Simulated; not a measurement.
# ThCu2P2: starts and ends of a spin-polarised SCF

Wanted: the lowest electronic state of ThCu2P2 in this cell. One SCF may end in a higher state, so several starts are tried. We look at ThCu2P2: the deposited crystal structure (space group P-3m1), with 5 atoms per cell. Source: COD entry 8103563; the sample's temperature and pressure aren't taken into account.

Computed with an electronic-structure code (DFT PBE+U, PAW, plane waves, scalar-relativistic; U − J = 4.5 eV on Cu d, unless a step's input says otherwise).

## (1) The structure to begin with

Symmetry: P-3m1, No. 164, trigonal system. The conventional cell has a = 4.028 Å, b = 4.028 Å, c = 6.469 Å, α = 90.00°, β = 90.00°, γ = 120.00°. P (site symmetry 3m) has 4 Cu at 2.41 Å and 3 Th at 2.89 Å as nearest neighbours. Cu (site symmetry 3m) is surrounded by 4 P at 2.41 Å. Th (site symmetry -3m) is surrounded by 6 P at 2.89 Å and 6 Cu at 3.30 Å.

Coordinates:

```
CELL_PARAMETERS angstrom
4.02800 0.00000 0.00000
-2.01400 3.48835 0.00000
0.00000 0.00000 6.46900
ATOMIC_POSITIONS crystal
P 0.33333 0.66667 0.26450
P 0.66667 0.33333 0.73550
Cu 0.33333 0.66667 0.63700
Cu 0.66667 0.33333 0.36300
Th 0.00000 0.00000 0.00000
```

Atoms are counted from 1 in the order of input.yaml (Th5 and so on).

First come: parallel moments, plain SCF; opposed moments +-, plain SCF; no spin polarisation; spin on, no moments given (the program may seed its own), plain SCF. What is tried next depends on their ends.

A plain SCF has the search for lower states switched off and ends at the first converged state. Ends within 0.2 meV/atom and 0.1 μB count as one state.

Moments by site are taken inside atomic spheres; the rest lies between them.

## (2) Parallel moments, plain SCF

The input, input.yaml:

```yaml
crystal:
  lattice:
    - [4.02799986, 0.0, 0.0]
    - [-2.01399993, 3.4883502, 0.0]
    - [0.0, 0.0, 6.469]
  atoms:
    - { symbol: P, position: [0.33333333, 0.66666667, 0.2645] }
    - { symbol: P, position: [0.66666667, 0.33333333, 0.7355] }
    - { symbol: Cu, position: [0.33333333, 0.66666667, 0.637], spin: 1.0 }
    - { symbol: Cu, position: [0.66666667, 0.33333333, 0.363], spin: 1.0 }
    - { symbol: Th, position: [0.0, 0.0, 0.0] }
magnetization:
  spin_polarized: true
hamiltonian:
  xc: pbe
  pseudopotentials: { kind: paw }
  hubbard: { sites: [{ species: Cu, l: d, u_eff: 4.5 }] }
basis:
  ecutwfc: 420
kpoints:
  mp_grid: { grid: [6, 6, 4] }
scf:
  occupations: { method: fermi_dirac, width: 0.05 }
  lower_state_search: "off"
output:
  forces: true
  stress: true
  write_density: true
  write_potential: true
  elf: true
  volumetric_format: npy
```

Command:

```
$ dft run input.yaml --threads 2 --pin off --max-ram 5120MiB --backend cpu --events-out ev --progress --plain --runs-dir out
```

The program printed (excerpt; [...] marks lines left out):

```text
P: projections on atomic orbitals take those of the free atom [Ne] 3s2 3p3, of charge +0.00 (hamiltonian.pseudopotentials.projection_atoms); the dataset's partial waves leave at most 1.0e-7 of an orbital's norm unspanned inside its sphere
Cu: projections on atomic orbitals take those of the free atom [Ne] 3s2 3p6 3d10 4s1, of charge +0.00 (hamiltonian.pseudopotentials.projection_atoms); the dataset's partial waves leave at most 2.0e-6 of an orbital's norm unspanned inside its sphere
Th: projections on atomic orbitals take those of the free atom [Xe 4f14 5d10] 5f0 6s2 6p6 6d2 7s2, of charge +0.00 (hamiltonian.pseudopotentials.projection_atoms); the dataset's partial waves leave at most 9.8e-5 of an orbital's norm unspanned inside its sphere
[...]
Pseudopotentials: kind: paw
Pseudopotential: P, paw, valence charge 5, recommended cutoff 420 eV (normal), P.paw
Pseudopotential: Cu, paw, valence charge 19, recommended cutoff 420 eV (normal), Cu.paw
Pseudopotential: Th, paw, valence charge 12, recommended cutoff 420 eV (normal), Th.paw
Functional definition: PBE
[...]
Crystal: 5 atoms, lattice volume = 90.896 Å³
Basis set: ecut = 420 eV, 1785 PW (Γ), exchange–correlation on 54×54×90 points (8 copies of the dense FFT grid, shifted against one another)
Bands: 38, of which v1, the nominal top of the filled ones, is band 30 counted from 1 (29 counted from 0)
Symmetry: 12 space group operations
Space group: P-3m1 (ITA 164), of the structure as read, at distance tolerance 4.5e-5 Å
[...]
SCF iter  16: F=-27998.224969 eV  HF=-27998.224969 eV  |F-HF|=2.15e-10  |Δ(HF+E_count)|=   2.19e-9  Δρ=2.45e-7 (↑2.45e-7 ↓2.39e-7)  dr2=1.02e-10  dr2_m=2.48e-11  M=0.000 μB ∫|m|=0.000 μB  ethr=3.58e-12  ⟨swp⟩=5.1  Hψ=9835  notcnv=0
WARN: the starting moments were not kept: the SCF closed with an absolute magnetisation of 1.2e-5 μB, where they sum to 2 μB in size (2 sites). That is at most 0.1 of that sum. Measured as dr2_m measures the in/out step, that magnetisation stands 9.4e-12 eV from none, at or under the [...]
SCF converged after 16 iterations
Magnetization: 0.0000 μB (30.0000 up, 30.0000 down)
Absolute magnetization: 0.0000 μB (∫|ρ↑−ρ↓|, with the PAW one-centre terms)
Spin contamination: 0.0000 ħ² per cell (⟨S²⟩ above its minimum at these occupations)
Per-site moments (μB) at R_I (Å): [(-1.860550392272146e-6, 0.9940022812500001), (-1.8605503923153648e-6, 0.9940022812500001), (-2.9915489996670167e-7, 0.9940022812500001), (-2.991548999460428e-7, 0.9940022812500001), (8.933355790730077e-7, 1.1909722090042234)]
Free energy (F): -27998.224969 eV
[...]
E sigma→0 (E₀):  -27998.224729 eV
Entropy (-TS):   -0.000480 eV (-0.096 meV/atom)
Fermi energy:    12.843414 eV
[...]
--- Forces (eV/Å), atoms counted from 1 ---
  atom   1  P      0.00000000    -0.00000000    -0.11341592
  atom   2  P      0.00000000     0.00000000     0.11341592
  atom   3  Cu     0.00000000    -0.00000000    -0.10595105
  atom   4  Cu     0.00000000     0.00000000     0.10595105
  atom   5  Th    -0.00000000    -0.00000000     0.00000000
[...]
--- Stress (GPa, compression-positive) ---
        1.998195      -0.000000       0.000000
        0.000000       1.998195       0.000000
        0.000000       0.000000       2.190805
  P = ⅓ Tr σ = 2.0624 GPa (20.624 kbar)
--- Band table (eV; the first three rows and the last of 48) ---
[...]
Occupation matrices written to <dir>
```

It took 12 s on 2 threads of Arm Neoverse V2, shared host; peak memory 0.56 GiB.

The state reached is non-magnetic, a gap of 0.35 eV on the k-mesh.

Density in a lattice plane of the grid's cell (edges 4.03 and 6.47 Å, at 0.333 of the third edge), which holds P and Cu.

Values in e/Å³, 12 rows by 8 columns:
```
 0.21  0.29  0.27  0.21  0.26  0.34  0.32  0.23
 0.22  0.16  0.17  0.27  0.57  0.70  0.70  0.46
 0.26  0.16  0.18  0.35  0.68  0.13  0.35  0.62
 0.24  0.19  0.20  0.29  0.61  0.51  0.61  0.51
 0.15  0.15  0.15  0.17  0.32  0.50  0.45  0.25
 0.11  0.10  0.10  0.13  0.28  0.71  0.55  0.20
 0.15  0.12  0.13  0.19  1.62 18.58 10.07  0.60
 0.24  0.23  0.23  0.27  2.48 36.46 18.71  0.83
 0.26  0.31  0.30  0.25  0.44  1.69  1.17  0.31
 0.22  0.30  0.28  0.19  0.15  0.17  0.16  0.15
 0.21  0.37  0.33  0.17  0.09  0.09  0.08  0.11
 0.25  0.46  0.40  0.19  0.12  0.11  0.11  0.13
```
Columns run along the first of these edges and rows up along the second, over one cell in 8 and 12 even steps from the bottom left corner. Atoms in the plane (fractional): P at (0.67, 0.74), Cu at (0.67, 0.36).

ELF in the same plane.

Ten even steps from ' ' (0.00) to '@' (0.85):
```
::--====--::::==**####**--::
::::::::::::==##@@@@@@%%**--
--......::==##@@@@@@@@@@%%**
++::..::--**@@@@**::--##@@%%
**--::::==##@@%%..    ==@@%%
++--::::--**@@%%::    ==@@%%
==::::::::++%%@@##++**%%@@##
::::....::--**##%%@@%%%%##++
::........::--============--
............::..............
::::::::::::....::----::....
::--====--::..::++%%%%--::..
==++****++--..::**@@@@==::::
++######**==..::--++++::..::
**########++::::::::::::::--
++++****++==--::::::::::::==
------------::::::::::::::::
::::----::........::::......
::--====--........::........
::==++++--::....--====::....
```
Columns run along the first of these edges and rows up along the second, over one cell in 14 and 20 even steps from the bottom left corner. Atoms in the plane (fractional): P at (0.67, 0.74), Cu at (0.67, 0.36).

Both are smooth fields of the valence electrons: close to the nuclei they are not physical.

The highest ELF values outside the cores: 0.83 in the shell around P, 0.8 Å from P; 0.82 beside P, off the lines to its neighbours, 1.0 Å from P.

## (3) Opposed moments +-, plain SCF

input.yaml: that of step 2 with these lines changed.

```diff
@@ -9,3 +9,3 @@
     - { symbol: Cu, position: [0.33333333, 0.66666667, 0.637], spin: 1.0 }
-    - { symbol: Cu, position: [0.66666667, 0.33333333, 0.363], spin: 1.0 }
+    - { symbol: Cu, position: [0.66666667, 0.33333333, 0.363], spin: -1.0 }
     - { symbol: Th, position: [0.0, 0.0, 0.0] }
```

Command:

```
$ dft run input.yaml --threads 2 --pin off --max-ram 5120MiB --backend cpu --events-out ev --progress --plain --runs-dir out
```

The program printed (excerpt; [...] marks lines left out):

```text
[... 16 lines as in an earlier run ...]
Symmetry: 6 space group operations
Space group: P3m1 (ITA 156), of the structure as read, at distance tolerance 4.5e-5 Å
Magnetic group: BNS 164.87 (UNI 1317), of the structure as read, at distance tolerance 4.5e-5 Å
k-points: 24 of 144 (time reversal used)
[... 8 lines as in an earlier run ...]
Starting moments: Σ|m| = 2 μB on 2 of 5 sites
Starting magnetic order: antiferromagnet; an inversion exchanges its spin sublattices: spin-degenerate at every k-point
[... 2 lines as in an earlier run ...]
SCF iter   1: F=—  HF=-28015.052605 eV  |F-HF|=—  |Δ(HF+E_count)|=         —  Δρ=3.67e-1 (↑3.67e-1 ↓3.67e-1)  dr2=6.22e2  dr2_m=5.36e0  M=0.000 μB ∫|m|=4.537 μB  β_m=1.00  ethr=3.10e-3  ⟨swp⟩=6.7  Hψ=7455  notcnv=0
[...]
[... 1 line as in an earlier run ...]
[...]
[... 1 line as in an earlier run ...]
[...]
WARN: the starting moments were not kept: the SCF closed with an absolute magnetisation of 1.5e-5 μB, where they sum to 2 μB in size (2 sites). That is at most 0.1 of that sum. Measured as dr2_m measures the in/out step, that magnetisation stands 1.6e-11 eV from none, at or under the [...]
SCF converged after 17 iterations
Magnetization: -0.0000 μB (30.0000 up, 30.0000 down)
Absolute magnetization: 0.0000 μB (∫|ρ↑−ρ↓|, with the PAW one-centre terms)
Spin contamination: 0.0000 ħ² per cell (⟨S²⟩ above its minimum at these occupations)
Per-site moments (μB) at R_I (Å): [(1.5919832735217833e-6, 0.9940022812500001), (-1.5875653970123961e-6, 0.9940022812500001), (-1.6700382171398595e-7, 0.9940022812500001), (1.668033057952133e-7, 0.9940022812500001), (-1.65768166641508e-9, 1.1909722090042234)]
Free energy (F): -27998.224969 eV
[...]
E sigma→0 (E₀):  -27998.224729 eV
Entropy (-TS):   -0.000480 eV (-0.096 meV/atom)
Fermi energy:    12.843416 eV
[... 34 lines left out: energy terms, forces, stress, bands ...]
Occupation matrices written to <dir>
```

Run time: 20 s. Hardware: 2 threads of Arm Neoverse V2, shared host; peak memory 0.51 GiB.

Nothing new: the 17 iterations lead to the state found in step 2 (non-magnetic).

## (4) No spin polarisation

input.yaml: that of step 3 with these lines changed.

```diff
@@ -8,7 +8,5 @@
     - { symbol: P, position: [0.66666667, 0.33333333, 0.7355] }
-    - { symbol: Cu, position: [0.33333333, 0.66666667, 0.637], spin: 1.0 }
-    - { symbol: Cu, position: [0.66666667, 0.33333333, 0.363], spin: -1.0 }
+    - { symbol: Cu, position: [0.33333333, 0.66666667, 0.637] }
+    - { symbol: Cu, position: [0.66666667, 0.33333333, 0.363] }
     - { symbol: Th, position: [0.0, 0.0, 0.0] }
-magnetization:
-  spin_polarized: true
 hamiltonian:
```

Command:

```
$ dft run input.yaml --threads 2 --pin off --max-ram 5120MiB --backend cpu --events-out ev --progress --plain --runs-dir out
```

The program printed (excerpt; [...] marks lines left out):

```text
[... 15 lines as in an earlier run ...]
Bands: 36, of which v1, the nominal top of the filled ones, is band 30 counted from 1 (29 counted from 0)
[... 10 lines as in an earlier run ...]
[...]
[... 2 lines as in an earlier run ...]
SCF iter   1: F=—  HF=-28005.754484 eV  |F-HF|=—  |Δ(HF+E_count)|=         —  Δρ=3.20e-1  dr2=1.17e2  ethr=3.10e-3  ⟨swp⟩=6.2  Hψ=3434  notcnv=0
[...]
SCF iter  12: F=-27998.224969 eV  HF=-27998.224969 eV  |F-HF|=5.90e-9  |Δ(HF+E_count)|=   1.19e-8  Δρ=3.03e-6  dr2=6.07e-9  ethr=1.67e-10  ⟨swp⟩=16.7  Hψ=7055  notcnv=0
[...]
SCF converged after 12 iterations
Free energy (F): -27998.224969 eV
[...]
E sigma→0 (E₀):  -27998.224729 eV
Entropy (-TS):   -0.000480 eV (-0.096 meV/atom)
Fermi energy:    12.843407 eV
[... 34 lines left out: energy terms, forces, stress, bands ...]
Occupation matrices written to <dir>
```

Wall time 5.2 s (2 threads of Arm Neoverse V2, shared host); peak memory 0.49 GiB.

The run ends in the same state as step 2 (non-magnetic); it took 12 iterations.

## (5) Spin on, no moments given (the program may seed its own), plain SCF

input.yaml: that of step 4 with these lines changed.

```diff
@@ -25,5 +25,3 @@
   stress: true
-  write_density: true
-  write_potential: true
-  elf: true
-  volumetric_format: npy
+magnetization:
+  spin_polarized: true
```

Command:

```
$ dft run input.yaml --threads 2 --pin off --max-ram 5120MiB --backend cpu --events-out ev --progress --plain --runs-dir out
```

The program printed (excerpt; [...] marks lines left out):

```text
[... 3 lines as in an earlier run ...]
band count auto-derived: 37 (N_el = 60.0; filled up to band 30; 36 by the electrons, moments and atoms)
[... 12 lines as in an earlier run ...]
Bands: 37, of which v1, the nominal top of the filled ones, is band 30 counted from 1 (29 counted from 0)
[... 13 lines as in an earlier run ...]
SCF iter   1: F=—  HF=-28005.934053 eV  |F-HF|=—  |Δ(HF+E_count)|=         —  Δρ=1.63e-1 (↑1.63e-1 ↓1.63e-1)  dr2=1.23e2  dr2_m=0.00e0  M=0.000 μB ∫|m|=0.000 μB  β_m=0.30  ethr=3.10e-3  ⟨swp⟩=6.2  Hψ=3512  notcnv=0
[...]
[... 1 line as in an earlier run ...]
[...]
[... 1 line as in an earlier run ...]
[...]
SCF iter  15: F=-27998.224969 eV  HF=-27998.224969 eV  |F-HF|=8.37e-10  |Δ(HF+E_count)|=   2.31e-7  Δρ=2.27e-6 (↑2.27e-6 ↓2.27e-6)  dr2=1.72e-8  dr2_m=0.00e0  M=0.000 μB ∫|m|=0.000 μB  ethr=1.67e-10  ⟨swp⟩=4.0  Hψ=2613  notcnv=0
[...]
SCF converged after 15 iterations
Magnetization: 0.0000 μB (30.0000 up, 30.0000 down)
Absolute magnetization: 0.0000 μB (∫|ρ↑−ρ↓|)
Spin contamination: 0.0000 ħ² per cell (⟨S²⟩ above its minimum at these occupations)
Per-site moments (μB) at R_I (Å): [(0.0, 0.9940022812500001), (0.0, 0.9940022812500001), (0.0, 0.9940022812500001), (0.0, 0.9940022812500001), (0.0, 1.1909722090042234)]
Free energy (F): -27998.224969 eV
[...]
E sigma→0 (E₀):  -27998.224729 eV
Entropy (-TS):   -0.000479 eV (-0.096 meV/atom)
Fermi energy:    12.843418 eV
[... 29 lines left out: energy terms, forces, stress ...]
Occupation matrices written to <dir>
```

It took 6.2 s on 2 threads of Arm Neoverse V2, shared host; peak memory 0.55 GiB.

Nothing new: the 15 iterations lead to the state found in step 2 (non-magnetic).

## (6) Parallel moments scaled by 1.5, plain SCF

input.yaml: that of step 5 with these lines changed.

```diff
@@ -8,5 +8,7 @@
     - { symbol: P, position: [0.66666667, 0.33333333, 0.7355] }
-    - { symbol: Cu, position: [0.33333333, 0.66666667, 0.637] }
-    - { symbol: Cu, position: [0.66666667, 0.33333333, 0.363] }
+    - { symbol: Cu, position: [0.33333333, 0.66666667, 0.637], spin: 1.5 }
+    - { symbol: Cu, position: [0.66666667, 0.33333333, 0.363], spin: 1.5 }
     - { symbol: Th, position: [0.0, 0.0, 0.0] }
+magnetization:
+  spin_polarized: true
 hamiltonian:
@@ -25,3 +27 @@
   stress: true
-magnetization:
-  spin_polarized: true
```

Command:

```
$ dft run input.yaml --threads 2 --pin off --max-ram 5120MiB --backend cpu --events-out ev --progress --plain --runs-dir out
```

The program printed (excerpt; [...] marks lines left out):

```text
[... 28 lines as in an earlier run ...]
Starting moments: Σ|m| = 3 μB on 2 of 5 sites
[... 2 lines as in an earlier run ...]
SCF iter   1: F=—  HF=-28016.793603 eV  |F-HF|=—  |Δ(HF+E_count)|=         —  Δρ=4.67e-1 (↑3.00e-1 ↓4.67e-1)  dr2=7.23e2  dr2_m=6.69e0  M=5.487 μB ∫|m|=5.961 μB  β_m=1.00  ethr=3.10e-3  ⟨swp⟩=6.8  Hψ=7422  notcnv=0
[...]
[... 1 line as in an earlier run ...]
[...]
[... 1 line as in an earlier run ...]
[...]
spin-set hold released at iteration 6 (site moments contracting): the magnetisation degrees of freedom join the quasi-Newton model from the next iteration; the mixer history was flushed
[...]
SCF iter  17: F=-27998.224969 eV  HF=-27998.224969 eV  |F-HF|=2.18e-11  |Δ(HF+E_count)|=  4.37e-10  Δρ=1.04e-7 (↑6.62e-8 ↓1.04e-7)  dr2=1.16e-11  dr2_m=4.00e-12  M=0.000 μB ∫|m|=0.000 μB  ethr=1.00e-12  ⟨swp⟩=1.0  Hψ=4609  notcnv=0
WARN: the starting moments were not kept: the SCF closed with an absolute magnetisation of 5.0e-6 μB, where they sum to 3 μB in size (2 sites). That is at most 0.1 of that sum. Measured as dr2_m measures the in/out step, that magnetisation stands 1.5e-12 eV from none, at or under the [...]
SCF converged after 17 iterations
Magnetization: 0.0000 μB (30.0000 up, 30.0000 down)
Absolute magnetization: 0.0000 μB (∫|ρ↑−ρ↓|, with the PAW one-centre terms)
Spin contamination: 0.0000 ħ² per cell (⟨S²⟩ above its minimum at these occupations)
Per-site moments (μB) at R_I (Å): [(-7.874718266701251e-7, 0.9940022812500001), (-7.874718270199252e-7, 0.9940022812500001), (-1.2824021776769164e-7, 0.9940022812500001), (-1.2824021810344936e-7, 0.9940022812500001), (3.9468839927556566e-7, 1.1909722090042234)]
Free energy (F): -27998.224969 eV
[...]
E sigma→0 (E₀):  -27998.224729 eV
Entropy (-TS):   -0.000480 eV (-0.096 meV/atom)
Fermi energy:    12.843415 eV
[... 29 lines left out: energy terms, forces, stress ...]
Occupation matrices written to <dir>
```

Wall time 10 s (2 threads of Arm Neoverse V2, shared host); peak memory 0.55 GiB.

This is the state of step 2 again (non-magnetic), after 17 iterations.

## (7) The runs side by side

```tsv
step	iterations	state	moments of Cu3 Cu4 (μB)	total (μB)	gap (eV)	pressure (GPa)	above lowest (meV/atom)
2	16	1	0.00 0.00	0.00	0.35	2.1	0.0
3	17	1	0.00 0.00	0.00	0.35	2.1	0.0
4	12	1	0.00 0.00	0.00	0.35	2.1	0.0
5	15	1	0.00 0.00	0.00	0.35	2.1	0.0
6	17	1	0.00 0.00	0.00	0.35	2.1	0.0
```

States are numbered from the lowest. Starts by step: 2 parallel moments, plain SCF; 3 opposed moments +-, plain SCF; 4 no spin polarisation; 5 spin on, no moments given (the program may seed its own), plain SCF; 6 parallel moments scaled by 1.5, plain SCF.

The 5 runs of this session took 53 s in all, from 5.2 s to 20 s each.

Decimal logarithm of the largest residual (eV) by iteration, counted through all cycles of a run:

```tsv
iteration	step 2	step 3	step 4	step 5	step 6
1	2.8	2.8	2.1	2.1	2.9
2	1.7	1.7	1.5	0.9	1.8
3	1.0	1.1	0.3	0.3	1.2
4	0.6	0.6	-0.5	0.6	0.8
5	0.3	0.3	-1.0	0.0	0.6
7	-0.3	-0.2	-2.9	-0.2	0.0
8	-2.4	-2.0	-3.0	-1.6	-1.6
10	-3.5	-2.6	-4.8	-2.2	-2.5
11	-4.3	-4.0	-6.6	-3.1	-4.1
13	-5.7	-5.8	-	-5.3	-5.6
14	-6.7	-6.6	-	-6.9	-6.5
16	-10.0	-8.8	-	-	-9.7
17	-	-9.7	-	-	-10.9
```

## (8) What came out

```
         quantity                    value
  distinct states  1 from 5 converged runs
     lowest state             non-magnetic
     total moment         0.00 μB per cell
gap on the k-mesh                  0.35 eV
         pressure                  2.1 GPa
    largest force               0.113 eV/Å
```

In words: The 5 converged runs end in 1 distinct state. Spin polarisation gains nothing here: every starting moment dies out. A lower state than any found can't be excluded.
